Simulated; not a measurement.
CaSi2:

```
CELL_PARAMETERS angstrom
1.91913 1.10801 5.27851
-1.91913 1.10801 5.27851
0.00000 -2.21602 5.27851
ATOMIC_POSITIONS crystal
Ca 0.00000 0.00000 0.00000
Si 0.19684 0.19684 0.19684
Si 0.80316 0.80316 0.80316
```

The cell is a database's computed one.

| Property | Result |
| --- | --- |
| Program | unnamed code |
| Task | single point |
| Functional | PBE |
| Potentials or basis | built-in PAW |
| Cutoff | 420 eV (not typed: the program's choice for these potentials) |
| k mesh | 8 × 8 × 8 |
| Occupations | fermi-dirac, width 0.05 eV |
| Spin | no spin polarisation |

On this cell: pressure 0.3 GPa; largest force 0.102 eV/Å; band gap on the k mesh none (metal or under the smearing width).

The same run follows on a disturbed copy (atoms moved at random, drawn with an rms of 0.05 Å):

```
CELL_PARAMETERS angstrom
1.91913 1.10801 5.27851
-1.91913 1.10801 5.27851
0.00000 -2.21602 5.27851
ATOMIC_POSITIONS crystal
Ca 0.00070 0.00212 0.99121
Si 0.19395 0.20936 0.18838
Si 0.81992 0.79076 0.79820
```

Question: What does the disturbed cell give?

Answer: The energy (extrapolated to zero smearing) moves by +12.3 meV/atom; pressure 0.5 GPa; largest force 0.840 eV/Å; band gap on the k mesh none (metal or under the smearing width).

Forces on the atoms (eV/Å):
```
Ca   0.029 -0.002  0.187
Si   0.769 -0.184 -0.003
Si  -0.798  0.186 -0.184
```

Stress tensor (GPa, compression positive):
```
 0.81 -1.26  1.15
-1.26  0.30 -0.30
 1.15 -0.30  0.26
```

Cost: of two timed runs behind this (PBE single point; inputs of 3 atoms), the shorter took 8.2 s of wall time and the longer 33 s, on one thread of Intel Xeon at 2.3 GHz. Launch command: `dft run input.yaml --threads 1 --pin off --max-ram 3584MiB --backend cpu --events-out ev --progress --plain --runs-dir out`. The hosts were shared, and the program was a development build.
